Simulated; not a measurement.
## Does LiNbO3 in R3c form from Li2O and Nb2O5?

Plane-wave DFT with scalar-relativistic PAW potentials, cutoff 500 eV, Γ-centred meshes chosen by cell and gap, Gaussian smearing with energies taken to zero width. Every cell was relaxed (cell and atoms) in a run of its own, within the symmetry of its start. Functional: r2SCAN.

The ternary relaxed to R3c, 10 atoms in the computed cell, a = 5.138 Å, c = 13.884 Å; sites (symmetry × multiplicity) Li 3. × 6, Nb 3. × 6, O 1 × 18.

Total energies hold large constants for each element; a whole number of eV per atom of each element is taken off below, which cancels in a balanced reaction.

| compound | lowest structure computed | structures tried | V (Å³/atom) | gap on mesh (eV) | E (eV per formula unit, common shift removed) |
| --- | --- | --- | --- | --- | --- |
| LiNbO3 | R3c | 4 | 10.58 | 4.04 | -13.6969 |
| Li2O | Fm-3m | 1 | 7.97 | 5.77 | -6.1969 |
| Nb2O5 | C2/c | 2 | 12.07 | 3.11 | -19.3975 |

Q: Balance the reaction and work out its energy at 0 K.

A: The balance is 1/2 Li2O + 1/2 Nb2O5 → LiNbO3. ΔE = -0.900 eV per formula unit, -180 meV/atom, and the volume changes by -2.4 %. The ternary lies below these binaries, so it can form from them; whether it is stable also hangs on other ternaries and on other oxidation states, which this balance leaves out. Against the elements it is bound by 2.80 eV/atom, 16 times the size of this reaction energy: most of the binding is already in the binaries, and stability is decided by the small rest. A lower form of a binary that wasn't tried would raise the value, and a lower form of the ternary would lower it.

Run times: 5 timed runs behind this took 5.8 s to 4 min of wall time each (median 24 s), on 1 to 2 threads of Arm Neoverse V2 or Intel Xeon at 2.5 GHz (Skylake/Cascade Lake), where recorded. Launch command of the longest: `dft run input.yaml --threads 1 --pin off --max-ram 3072MiB --backend cpu --events-out ev --progress --plain --runs-dir out`. Some hosts were shared with other jobs. The program was a development build.
